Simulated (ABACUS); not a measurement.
SiO2:

```
Si O
1.0
     3.97557    2.29530    2.61654
    -3.97557    2.29530    2.61654
     0.00000   -4.59060    2.61654
Si O
3 6
Direct
  0.28433 0.50000 0.71567
  0.50000 0.71567 0.28433
  0.71567 0.28433 0.50000
  0.33352 0.66648 0.00000
  0.66648 0.00000 0.33352
  0.00000 0.33352 0.66648
  0.69051 0.50000 0.30949
  0.50000 0.30949 0.69051
  0.30949 0.69051 0.50000
```

The cell comes from a database or a generator and needn't be the stable form of this composition.

- Program: ABACUS 3.10.1
- Task: relaxation of cell and atoms
- Functional: PBE
- Dispersion: D2
- Potentials or basis: PseudoDojo NC SR 0.4.1 PBE standard
- Cutoff: 1361 eV
- Density cutoff: 5442 eV
- Basis: DZP LCAO (the cutoffs set its grid)
- k mesh: 4 × 4 × 4
- Occupations: fermi-dirac, width 0.05 eV
- Spin: no spin polarisation

At the start: pressure 6.6 GPa; volume 15.92 Å³/atom.

**Question.** How do energy, volume and symmetry change on relaxing?

**Answer.** Over 26 steps the energy falls by 23.5 meV/atom and the volume is 15.98 Å³/atom (+0.4 %); space group R32 (No. 155, to 0.05 Å).

The path:
| step | energy change (eV) | largest force (eV/Å) | pressure (GPa) | volume (Å³) |
| --- | --- | --- | --- | --- |
| 1 | 0.0000 | 1.0899 | 6.64 | 143.26 |
| 2 | 0.1821 | 0.9820 | -8.97 | 157.91 |
| 3 | -0.1763 | 0.1737 | -0.67 | 149.03 |
| 4 | -0.1763 | 0.1737 | -0.67 | 149.03 |
| 5 | -0.1852 | 0.1915 | -0.58 | 148.22 |
| 6 | -0.1855 | 0.2433 | -0.56 | 148.07 |
| 7 | -0.1910 | 0.1544 | -0.26 | 147.38 |
| 8 | -0.1935 | 0.1864 | 0.13 | 146.51 |
| 9 | -0.1964 | 0.1648 | 0.13 | 146.27 |
| 10 | -0.2036 | 0.1028 | 0.10 | 145.56 |
| 11 | -0.2048 | 0.0582 | -0.08 | 145.76 |
| 12 | -0.2052 | 0.0618 | -0.29 | 145.98 |
| 13 | -0.2059 | 0.0537 | -0.20 | 145.85 |
| 14 | -0.2062 | 0.1001 | -0.08 | 145.69 |
| 15 | -0.2072 | 0.0830 | 0.00 | 145.45 |
| 16 | -0.2086 | 0.0974 | 0.24 | 144.75 |
| 17 | -0.2103 | 0.0543 | -0.01 | 144.59 |
| 18 | -0.2109 | 0.0147 | -0.24 | 144.45 |
| 19 | -0.2115 | 0.0187 | -0.09 | 144.11 |
| 20 | -0.2116 | 0.0216 | 0.02 | 143.86 |
| 21 | -0.2117 | 0.0117 | -0.01 | 143.86 |
| 22 | -0.2117 | 0.0244 | -0.04 | 143.86 |
| 23 | -0.2117 | 0.0224 | -0.04 | 143.86 |
| 24 | -0.2117 | 0.0163 | -0.04 | 143.85 |
| 25 | -0.2117 | 0.0128 | -0.03 | 143.84 |
| 26 | -0.2117 | 0.0070 | -0.01 | 143.83 |

Final structure:
```cif
data_structure
_symmetry_space_group_name_H-M 'P 1'
_symmetry_Int_Tables_number 1
_cell_length_a 5.2831
_cell_length_b 5.2831
_cell_length_c 5.2831
_cell_angle_alpha 97.034
_cell_angle_beta 97.034
_cell_angle_gamma 97.034
_cell_volume 143.83
loop_
_atom_site_label
_atom_site_type_symbol
_atom_site_fract_x
_atom_site_fract_y
_atom_site_fract_z
_atom_site_occupancy
Si1 Si 0.28246 0.50000 0.71754 1
Si2 Si 0.50000 0.71754 0.28246 1
Si3 Si 0.71754 0.28246 0.50000 1
O1 O 0.32260 0.67740 0.00000 1
O2 O 0.67740 0.00000 0.32260 1
O3 O 0.00000 0.32260 0.67740 1
O4 O 0.69832 0.50000 0.30168 1
O5 O 0.50000 0.30168 0.69832 1
O6 O 0.30168 0.69832 0.50000 1
```

Caveat: the atomic orbitals were generated for these runs and aren't a published set; the basis of atomic orbitals isn't converged, which shifts pressures, moduli and gaps.

Timing: the PBE+D2 cell relaxation behind this (9 atoms in its input) took 1.8 min of wall time on 4 MPI ranks of Intel Xeon 6975P-C (Granite Rapids). The command was `OMP_NUM_THREADS=1 mpirun -np 4 abacus > log`. The host was shared, so the time is rough.
